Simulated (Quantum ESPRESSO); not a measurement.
# CSO (Cm) in Quantum ESPRESSO: single point with PBEsol

Aim: the single point of CSO with PBEsol.

Everything below comes from runs of Quantum ESPRESSO 7.5. Logs are shortened: lines on timing, memory, paths and dates and some standing lists are left out, and cuts for length are marked.

### 1 The structure

It takes space group Cm (No. 8, monoclinic). The conventional cell has a = 5.201 Å, b = 7.256 Å, c = 4.245 Å, α = 90.00°, β = 102.67°, γ = 90.00°. S (site symmetry m) has 1 C at 1.56 Å as nearest neighbours. Around O (site symmetry m) lie 1 C at 1.18 Å. C (site symmetry m) is surrounded by 1 O at 1.18 Å.

The cell comes from a database or a generator and needn't be the stable form of this composition.

### 2 Single point, PBEsol

Input file run.py:

```python
import numpy as np
from ase.calculators.espresso import Espresso, EspressoProfile
from ase import Atoms

atoms = Atoms(['S', 'O', 'C'],
              cell=[[2.600716, -3.627861, 0.0], [2.600716, 3.627861, 0.0], [-0.93099, 0.0, 4.141623]],
              scaled_positions=[[0.311682, 0.311682, 0.998505], [0.783742, 0.783742, 0.436429], [0.580387, 0.580387, 0.248345]],
              pbc=True)

input_data = {
    'control': {'calculation': 'scf', 'prefix': 'pwscf', 'outdir': './tmp', 'tprnfor': True, 'tstress': True, 'disk_io': 'nowf'},
    'system': {'ecutwfc': 45.0, 'ecutrho': 360.0, 'nbnd': 14, 'occupations': 'smearing', 'smearing': 'fd', 'degauss': 0.00367493},
    'electrons': {'conv_thr': 6e-10, 'electron_maxstep': 120, 'mixing_beta': 0.5},
}
pseudopotentials = {'O': 'o_pbesol_v1.2.uspp.F.UPF', 'C': 'c_pbesol_v1.2.uspp.F.UPF', 'S': 's_pbesol_v1.4.uspp.F.UPF'}
profile = EspressoProfile(command='mpirun -n 2 pw.x -nk 2', pseudo_dir='pseudo')
dft = Espresso(profile=profile, input_data=input_data, pseudopotentials=pseudopotentials, kpts=(7, 7, 7), koffset=(0, 0, 0))
atoms.calc = dft

print(f'energy {atoms.get_potential_energy():.8f} eV')
print('forces (eV/A)')
print(np.round(atoms.get_forces(), 6))
print('stress (eV/A^3, Voigt)')
print(np.round(atoms.get_stress(), 8))
print(f'Fermi level {dft.get_fermi_level():.4f} eV')
```

Potentials or basis: GBRV 1.5 PBEsol.

Launch:

```sh
OMP_NUM_THREADS=1 python run.py
```

Standard output:

```text
energy -920.68320603 eV
forces (eV/A)
[[-0.033477 -0.       -0.033289]
 [-0.4731    0.       -0.404258]
 [ 0.506578 -0.        0.437547]]
stress (eV/A^3, Voigt)
[ 0.0040151   0.00117249  0.00404724 -0.          0.00428871 -0.        ]
Fermi level -0.1505 eV
```

espresso.pwi:

```text
&CONTROL
   calculation      = 'scf'
   tstress          = .true.
   tprnfor          = .true.
   outdir           = './tmp'
   prefix           = 'pwscf'
   disk_io          = 'nowf'
   pseudo_dir       = 'pseudo'
/
&SYSTEM
   nbnd             = 14
   ecutwfc          = 45.0
   ecutrho          = 360.0
   occupations      = 'smearing'
   degauss          = 0.00367493
   smearing         = 'fd'
   ntyp             = 3
   nat              = 3
   ibrav            = 0
/
&ELECTRONS
   electron_maxstep = 120
   conv_thr         = 6e-10
   mixing_beta      = 0.5
/
&IONS
/
&CELL
/
&FCP
/
&RISM
/
ATOMIC_SPECIES
S 32.06 s_pbesol_v1.4.uspp.F.UPF
O 15.999 o_pbesol_v1.2.uspp.F.UPF
C 12.011 c_pbesol_v1.2.uspp.F.UPF

K_POINTS automatic
7 7 7  0 0 0

CELL_PARAMETERS angstrom
2.60071600000000 -3.62786100000000 0.00000000000000
2.60071600000000 3.62786100000000 0.00000000000000
-0.93099000000000 0.00000000000000 4.14162300000000

ATOMIC_POSITIONS angstrom
S 0.6915945587 -0.0000000000 4.1354312736  
O 3.6702696838 0.0000000000 1.8075243843  
C 2.7876368026 -0.0000000000 1.0285513639
```

espresso.pwo:

```text
This program is part of the open-source Quantum ESPRESSO suite
     for quantum simulation of materials; please cite
         "P. Giannozzi et al., J. Phys.:Condens. Matter 21 395502 (2009);
         "P. Giannozzi et al., J. Phys.:Condens. Matter 29 465901 (2017);
         "P. Giannozzi et al., J. Chem. Phys. 152 154105 (2020);
     in publications or presentations arising from this work. More details at

Warning: card &CELL ignored
Warning: card &FCP ignored
Warning: card &RISM ignored

     Message from routine setup:
     using ibrav=0 with symmetry is DISCOURAGED, use correct ibrav instead

     K-points division:     npool     =       2
     Subspace diagonalization in iterative solution of the eigenvalue problem:
     a serial algorithm will be used

     G-vector sticks info
     --------------------
     sticks:   dense  smooth     PW     G-vecs:    dense   smooth      PW
     Sum        1929     957    291                60833    21435    3637

     Using Slab Decomposition

     bravais-lattice index     =            0
     lattice parameter (alat)  =       8.4353  a.u.
     unit-cell volume          =     527.4007 (a.u.)^3
     number of atoms/cell      =            3
     number of atomic types    =            3
     number of electrons       =        16.00
     number of Kohn-Sham states=           14
     kinetic-energy cutoff     =      45.0000  Ry
     charge density cutoff     =     360.0000  Ry
     scf convergence threshold =      6.0E-10
     mixing beta               =       0.5000
     number of iterations used =            8  plain     mixing
     Exchange-correlation= SLA  PW   PSX  PSC
                           (   1   4  10   8   0   0   0)

     celldm(1)=   8.435272  celldm(2)=   0.000000  celldm(3)=   0.000000
     celldm(4)=   0.000000  celldm(5)=   0.000000  celldm(6)=   0.000000

     crystal axes: (cart. coord. in units of alat)
               a(1) = (   0.582630  -0.812738   0.000000 )
               a(2) = (   0.582630   0.812738   0.000000 )
               a(3) = (  -0.208567   0.000000   0.927834 )

     reciprocal axes: (cart. coord. in units 2 pi/alat)
               b(1) = (  0.858178 -0.615205  0.192909 )
               b(2) = (  0.858178  0.615205  0.192909 )
               b(3) = ( -0.000000  0.000000  1.077779 )

     PseudoPot. # 1 for S  read from file:
     s_pbesol_v1.4.uspp.F.UPF
     Pseudo is Ultrasoft + core correction, Zval =  6.0
[... 24 lines left out ...]
     PseudoPot. # 3 for C  read from file:
     c_pbesol_v1.2.uspp.F.UPF
     Pseudo is Ultrasoft + core correction, Zval =  4.0
     Generated by new atomic code, or converted to UPF format
     Using radial grid of  721 points,  4 beta functions with:
                l(1) =   0
                l(2) =   0
                l(3) =   1
                l(4) =   1
     Q(r) pseudized with  8 coefficients,  rinner =    1.100   1.100   1.100

     atomic species   valence    mass     pseudopotential
     S                 6.00    32.06000     S ( 1.00)
     O                 6.00    15.99900     O ( 1.00)
     C                 4.00    12.01100     C ( 1.00)

      2 Sym. Ops. (no inversion) found

   Cartesian axes

     site n.     atom                  positions (alat units)
         1        S      tau(   1) = (   0.1549356  -0.0000000   0.9264470  )
         2        O      tau(   2) = (   0.8222384   0.0000000   0.4049337  )
         3        C      tau(   3) = (   0.6245050  -0.0000000   0.2304230  )

     number of k points=   100  Fermi-Dirac smearing, width (Ry)=  0.0037

     Number of k-points >= 100: set verbosity='high' to print them.

     Dense  grid:    60833 G-vectors     FFT dimensions: (  54,  54,  50)

     Smooth grid:    21435 G-vectors     FFT dimensions: (  40,  40,  36)

     Initial potential from superposition of free atoms

     starting charge      15.9999, renormalised to      16.0000
     Starting wfcs are   12 randomized atomic wfcs +    2 random wfcs

     Self-consistent Calculation

     iteration #  1     ecut=    45.00 Ry     beta= 0.50
     Davidson diagonalization with overlap
     ethr =  1.00E-02,  avg # of iterations =  6.9

     total energy              =     -67.56522989 Ry
     estimated scf accuracy    <       0.31405274 Ry
[... 57 lines left out ...]
     iteration # 10     ecut=    45.00 Ry     beta= 0.50
     Davidson diagonalization with overlap
     ethr =  5.06E-12,  avg # of iterations =  4.1

     End of self-consistent calculation

     Number of k-points >= 100: set verbosity='high' to print the bands.

     the Fermi energy is    -0.1505 ev

!    total energy              =     -67.66897344 Ry
     estimated scf accuracy    <          1.3E-10 Ry
     smearing contrib. (-TS)   =      -0.00000000 Ry
     internal energy E=F+TS    =     -67.66897344 Ry

     The total energy is F=E-TS. E is the sum of the following terms:
     one-electron contribution =     -44.45117679 Ry
     hartree contribution      =      26.84724883 Ry
     xc contribution           =     -18.83677417 Ry
     ewald contribution        =     -31.22827131 Ry

     convergence has been achieved in  10 iterations

     Forces acting on atoms (cartesian axes, Ry/au):

     atom    1 type  1   force =    -0.00130205   -0.00000000   -0.00129473
     atom    2 type  2   force =    -0.01840068    0.00000000   -0.01572315
     atom    3 type  3   force =     0.01970273   -0.00000000    0.01701788

     Total force =     0.035595     Total SCF correction =     0.000018

     Computing stress (Cartesian axis) and pressure

          total   stress  (Ry/bohr**3)                   (kbar)     P=       -4.93
  -0.00004373   0.00000000  -0.00004671           -6.43        0.00       -6.87
   0.00000000  -0.00001277   0.00000000            0.00       -1.88        0.00
  -0.00004671  -0.00000000  -0.00004408           -6.87       -0.00       -6.48

=------------------------------------------------------------------------------=
   JOB DONE.
=------------------------------------------------------------------------------=
```

It took 38 s on 2 MPI ranks of Arm Neoverse V1, shared host; peak memory 0.4 GiB.

What came out:

```yaml
Free_energy: -920.6833 eV
Pressure: -0.5 GPa
Largest_force: 0.669 eV/Å
Band_gap_on_the_k_mesh: 4.91 eV, indirect (least direct gap 4.98 eV)
```

Forces on the atoms (eV/Å):
```
S   -0.033  0.000 -0.033
O   -0.473  0.000 -0.404
C    0.507  0.000  0.438
```

Stress tensor (GPa, compression positive):
```
-0.64  0.00 -0.69
 0.00 -0.19  0.00
-0.69  0.00 -0.65
```

Levels at points of the mesh, in eV from the valence-band top:
```tsv
k point	band 6	band 7	band 8	band 9	band 10	band 11
(0.00, 0.00, 0.00)	-3.95	-0.17	-0.06	4.96	4.98	5.60
```

Caveat: an odd mesh through Γ misses points on the zone boundary, where band edges often lie.
